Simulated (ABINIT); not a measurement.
# CdO (Monteponite) (Fm-3m) in ABINIT: a series of runs

Aim: see how the results for CdO (Monteponite) move with the level of theory and the settings. Levels: PBE, LDA. Tasks: single point, relaxation of cell and atoms.

All numbers are computed with ABINIT 10.8.3 (patched build); they aren't measurements. Logs are shortened: lines on timing, memory, paths and dates and some standing lists are left out, and cuts for length are marked. The log counts tension as positive stress, the text compression.

## Step 1: The crystal as given

It takes space group Fm-3m (No. 225, cubic). Conventional cell: a = 4.699 Å, b = 4.699 Å, c = 4.699 Å, α = 90.00°, β = 90.00°, γ = 90.00°. Around Cd (site symmetry m-3m) lie 6 O at 2.35 Å. O (site symmetry m-3m) has 6 Cd at 2.35 Å as nearest neighbours.

## Step 2: Single point, PBE

Contents of run.abi:

```
# Pseudopotentials
pp_dirpath "./"
pseudos "Cd.upf, O.upf"

# Structure
acell 3*1.0
rprim
     0.0000000000     4.4399115298     4.4399115298
     4.4399115298     0.0000000000     4.4399115298
     4.4399115298     4.4399115298     0.0000000000
ntypat 2
znucl 48 8
natom 2
typat 1 2
xred
     0.0000000000     0.0000000000     0.0000000000
     0.5000000000     0.5000000000     0.5000000000

# Plane-wave basis
ecut 1278.935154 eV

# k points
kptopt 1
ngkpt 8 8 8
nshiftk 1
shiftk 0.0 0.0 0.0

# Exchange and correlation
ixc 11

# Bands and occupations
nband 17
occopt 3
tsmear 0.00183747

# SCF cycle
nstep 100
tolvrs 1.0e-10

# Output
iomode 3
prtwf 0
prtden 0
prteig 0
prtebands 0
enunit 1
```

Potentials or basis: PseudoDojo NC SR PBE v0.4.1 standard.

Started as:

```console
> abinit run.abi > log 2>&1
```

run.abo:

```text
.Version 10.8.3 of ABINIT
 Symmetries : space group Fm -3 m (#225); Bravais cF (face-center cubic)
================================================================================
 Values of the parameters that define the memory need of the present run
     intxc =       0    ionmov =       0      iscf =       7    lmnmax =       6
     lnmax =       6     mgfft =      40  mpssoang =       3    mqgrid =    3001
     natom =       2  nloc_mem =       1    nspden =       1   nspinor =       1
    nsppol =       1      nsym =      48    n1xccc =    2501    ntypat =       2
    occopt =       3   xclevel =       2
       mpw =        2720          nfft =       64000          nkpt =          29
================================================================================
================================================================================

--------------------------------------------------------------------------------
------------- Echo of variables that govern the present computation ------------
--------------------------------------------------------------------------------
 -outvars: echo values of preprocessed input variables --------
            acell      1.0000000000E+00  1.0000000000E+00  1.0000000000E+00 Bohr
              amu      1.12411000E+02  1.59994000E+01
             ecut      4.70000000E+01 Hartree
           enunit           1
              ixc          11
         kptrlatt        8    0    0      0    8    0      0    0    8
          kptrlen      5.02318648E+01
            natom           2
            nband          17
            ngfft          40      40      40
             nkpt          29
            nstep         100
             nsym          48
           ntypat           2
           occopt           3
           prtden           0
        prtebands           0
           prteig           0
            prtwf           0
            rprim      0.0000000000E+00  4.4399115298E+00  4.4399115298E+00
                       4.4399115298E+00  0.0000000000E+00  4.4399115298E+00
                       4.4399115298E+00  4.4399115298E+00  0.0000000000E+00
          spgroup         225
           tolvrs      1.00000000E-10
           tsmear      1.83747000E-03 Hartree
            typat      1  2
           xangst      0.0000000000E+00  0.0000000000E+00  0.0000000000E+00
                       2.3494999984E+00  2.3494999984E+00  2.3494999984E+00
            xcart      0.0000000000E+00  0.0000000000E+00  0.0000000000E+00
                       4.4399115298E+00  4.4399115298E+00  4.4399115298E+00
             xred      0.0000000000E+00  0.0000000000E+00  0.0000000000E+00
                       5.0000000000E-01  5.0000000000E-01  5.0000000000E-01
            znucl       48.00000    8.00000

================================================================================

 chkinp: Checking input parameters for consistency.

================================================================================
== DATASET  1 ==================================================================

--- !DatasetInfo
iteration_state: {dtset: 1, }
dimensions: {natom: 2, nkpt: 29, mband: 17, nsppol: 1, nspinor: 1, nspden: 1, mpw: 2720, }
cutoff_energies: {ecut:  47.0, pawecutdg:  -1.0, }
electrons: {nelect:   2.60000000E+01, charge:   0.00000000E+00, occopt:   3.00000000E+00, tsmear:   1.83747000E-03, }
meta: {optdriver: 0, ionmov: 0, optcell: 0, iscf: 7, paral_kgb: 0, }
...

 Exchange-correlation functional for the present dataset will be:
  GGA: Perdew-Burke-Ernzerhof functional - ixc=11
  J.P.Perdew, K.Burke, M.Ernzerhof, PRL 77, 3865 (1996)

 Real(R)+Recip(G) space primitive vectors, cartesian coordinates (Bohr,Bohr^-1):
 R(1)=  0.0000000  4.4399115  4.4399115  G(1)= -0.1126149  0.1126149  0.1126149
 R(2)=  4.4399115  0.0000000  4.4399115  G(2)=  0.1126149 -0.1126149  0.1126149
 R(3)=  4.4399115  4.4399115  0.0000000  G(3)=  0.1126149  0.1126149 -0.1126149
 Unit cell volume ucvol=  1.7504630E+02 bohr^3
 Angles (23,13,12)=  6.00000000E+01  6.00000000E+01  6.00000000E+01 degrees

 getcut: wavevector=  0.0000  0.0000  0.0000  ngfft=  40  40  40
         ecut(hartree)=     47.000   => boxcut(ratio)=   2.06422

--- Pseudopotential description ------------------------------------------------
- pspini: atom type   1  psp file is ./Cd.upf
12 -101130 2 -1 1368                          pspcod,pspxc,lmax,lloc,mmax
     nproj     2     2     2

- pspini: atom type   2  psp file is ./O.upf
12 -101130 2 -1 936                           pspcod,pspxc,lmax,lloc,mmax
     nproj     2     2     1

   7.63359783E+02                                ecore*ucvol(ha*bohr**3)
--------------------------------------------------------------------------------

================================================================================

--- !BeginCycle
iteration_state: {dtset: 1, }
solver: {iscf: 7, nstep: 100, nline: 4, wfoptalg: 0, }
tolerances: {tolvrs: 1.00E-10, }
...

     iter   Etot(hartree)      deltaE(h)  residm     vres2
 ETOT  1  -191.01633647544    -1.910E+02 3.919E+00 1.647E+03
 ETOT  2  -191.33288983343    -3.166E-01 2.344E-01 3.475E+03
 ETOT  3  -191.85571810668    -5.228E-01 1.508E-02 4.685E+01
 ETOT  4  -191.85985887712    -4.141E-03 5.730E-03 3.258E+01
 ETOT  5  -191.86406253681    -4.204E-03 1.281E-03 3.801E+00
 ETOT  6  -191.86479631142    -7.338E-04 1.816E-03 6.752E-01
 ETOT  7  -191.86490584538    -1.095E-04 4.479E-04 1.802E-01
 ETOT  8  -191.86494614903    -4.030E-05 1.632E-03 4.608E-04
 ETOT  9  -191.86494624742    -9.839E-08 1.478E-04 3.474E-07
 ETOT 10  -191.86494624717     2.545E-10 8.013E-04 1.320E-06
 ETOT 11  -191.86494624746    -2.947E-10 5.030E-05 1.468E-08
 ETOT 12  -191.86494624746     3.268E-12 2.347E-04 1.234E-11

 At SCF step   12       vres2   =  1.23E-11 < tolvrs=  1.00E-10 =>converged.

 Cartesian components of stress tensor (hartree/bohr^3)
  sigma(1 1)= -1.84127032E-04  sigma(3 2)=  0.00000000E+00
  sigma(2 2)= -1.84127032E-04  sigma(3 1)=  0.00000000E+00
  sigma(3 3)= -1.84127032E-04  sigma(2 1)=  0.00000000E+00

--- !ResultsGS
iteration_state: {dtset: 1, }
comment   : Summary of ground state results
lattice_vectors:
- [  0.0000000,   4.4399115,   4.4399115, ]
- [  4.4399115,   0.0000000,   4.4399115, ]
- [  4.4399115,   4.4399115,   0.0000000, ]
lattice_lengths: [   6.27898,    6.27898,    6.27898, ]
lattice_angles: [ 60.000,  60.000,  60.000, ] # degrees, (23, 13, 12)
lattice_volume:   1.7504630E+02
convergence: {deltae:  3.268E-12, res2:  1.234E-11, residm:  2.347E-04, diffor: null, }
etotal    :  -1.91864946E+02
entropy   :   0.00000000E+00
fermie    :   3.08220246E-01
cartesian_stress_tensor: # hartree/bohr^3
- [ -1.84127032E-04,   0.00000000E+00,   0.00000000E+00, ]
- [  0.00000000E+00,  -1.84127032E-04,   0.00000000E+00, ]
- [  0.00000000E+00,   0.00000000E+00,  -1.84127032E-04, ]
pressure_GPa:   5.4172E+00
xred      :
- [  0.0000E+00,   0.0000E+00,   0.0000E+00, Cd]
- [  5.0000E-01,   5.0000E-01,   5.0000E-01,  O]
cartesian_forces: # hartree/bohr
- [ -0.00000000E+00,  -0.00000000E+00,  -0.00000000E+00, ]
- [ -0.00000000E+00,  -0.00000000E+00,  -0.00000000E+00, ]
force_length_stats: {min:   0.00000000E+00, max:   0.00000000E+00, mean:   0.00000000E+00, }
...

 Integrated electronic density in atomic spheres:
 ------------------------------------------------
 Atom  Sphere_radius  Integrated_density
    1        2.00000         17.16515924
    2        2.00000          6.07963643
================================================================================

 ----iterations are completed or convergence reached----

 Mean square residual over all n,k,spin=   49.764E-08; max=  23.468E-05
 reduced coordinates (array xred) for    2 atoms
       0.000000000000      0.000000000000      0.000000000000
       0.500000000000      0.500000000000      0.500000000000
 rms dE/dt=  0.0000E+00; max dE/dt=  0.0000E+00; dE/dt below (all hartree)
    1       0.000000000000      0.000000000000      0.000000000000
    2       0.000000000000      0.000000000000      0.000000000000

 cartesian coordinates (angstrom) at end:
    1      0.00000000000000     0.00000000000000     0.00000000000000
    2      2.34949999840171     2.34949999840171     2.34949999840171

 cartesian forces (hartree/bohr) at end:
    1     -0.00000000000000    -0.00000000000000    -0.00000000000000
    2     -0.00000000000000    -0.00000000000000    -0.00000000000000
 frms,max,avg= 0.0000000E+00 0.0000000E+00   0.000E+00  0.000E+00  0.000E+00 h/b

 cartesian forces (eV/Angstrom) at end:
    1     -0.00000000000000    -0.00000000000000    -0.00000000000000
    2     -0.00000000000000    -0.00000000000000    -0.00000000000000
 frms,max,avg= 0.0000000E+00 0.0000000E+00   0.000E+00  0.000E+00  0.000E+00 e/A
 length scales=  1.000000000000  1.000000000000  1.000000000000 bohr
              =  0.529177210544  0.529177210544  0.529177210544 angstroms
 Fermi (or HOMO) energy (eV) =   8.38710   Average Vxc (eV)= -12.03355
 Eigenvalues (   eV  ) for nkpt=  29  k points:
 kpt#   1, nband= 17, wtk=  0.00195, kpt=  0.0000  0.0000  0.0000 (reduced coord)
 -92.21952  -53.30006  -53.30006  -53.30006   -9.07081    1.54825    1.54825    1.54825
   1.85344    1.85344    6.89230    6.89230    6.89230    7.85531   22.89233   25.29622
  25.29622
 prteigrs : prtvol=0 or 1, do not print more k-points.

--- !EnergyTerms
iteration_state     : {dtset: 1, }
comment             : Components of total free energy in Hartree
kinetic             :  7.26864277276709E+01
hartree             :  4.91193018642278E+01
xc                  : -2.84443787382323E+01
Ewald energy        : -1.27284954976278E+02
psp_core            :  4.36090203604403E+00
local_psp           : -1.64017429321197E+02
non_local_psp       :  1.71521938259144E+00
internal            : -1.91864912025174E+02
'-kT*entropy'       : -3.42222853500524E-05
total_energy        : -1.91864946247459E+02
total_energy_eV     : -5.22091115940399E+03
band_energy         : -1.71918485232166E+01
...

 Cartesian components of stress tensor (hartree/bohr^3)
  sigma(1 1)= -1.84127032E-04  sigma(3 2)=  0.00000000E+00
  sigma(2 2)= -1.84127032E-04  sigma(3 1)=  0.00000000E+00
  sigma(3 3)= -1.84127032E-04  sigma(2 1)=  0.00000000E+00

-Cartesian components of stress tensor (GPa)         [Pressure=  5.4172E+00 GPa]
- sigma(1 1)= -5.41720430E+00  sigma(3 2)=  0.00000000E+00
- sigma(2 2)= -5.41720430E+00  sigma(3 1)=  0.00000000E+00
- sigma(3 3)= -5.41720430E+00  sigma(2 1)=  0.00000000E+00

== END DATASET(S) ==============================================================
================================================================================

 -outvars: echo values of variables after computation  --------
            acell      1.0000000000E+00  1.0000000000E+00  1.0000000000E+00 Bohr
           etotal     -1.9186494625E+02
            fcart     -0.0000000000E+00 -0.0000000000E+00 -0.0000000000E+00
                      -0.0000000000E+00 -0.0000000000E+00 -0.0000000000E+00
            rprim      0.0000000000E+00  4.4399115298E+00  4.4399115298E+00
                       4.4399115298E+00  0.0000000000E+00  4.4399115298E+00
                       4.4399115298E+00  4.4399115298E+00  0.0000000000E+00
           strten     -1.8412703156E-04 -1.8412703156E-04 -1.8412703156E-04
                       0.0000000000E+00  0.0000000000E+00  0.0000000000E+00
           xangst      0.0000000000E+00  0.0000000000E+00  0.0000000000E+00
                       2.3494999984E+00  2.3494999984E+00  2.3494999984E+00
             xred      0.0000000000E+00  0.0000000000E+00  0.0000000000E+00
                       5.0000000000E-01  5.0000000000E-01  5.0000000000E-01
 Calculation completed.
```

Wall time 48 s (1 thread of Arm Neoverse V1, shared host); peak memory 0.09 GiB.

What came out:

* Free energy: -5220.9112 eV
* Band gap on the k mesh: none (metal or under the smearing width)
* Valence electrons inside the program's atomic spheres: Cd 17.17; O 6.08

Caveat: the cutoff is too short for stress, so the log's stress isn't used; this crystal is a semiconductor, whose small gap the functional closes, so the metal is an error of the method.

(Continued in part 2 of 2.)
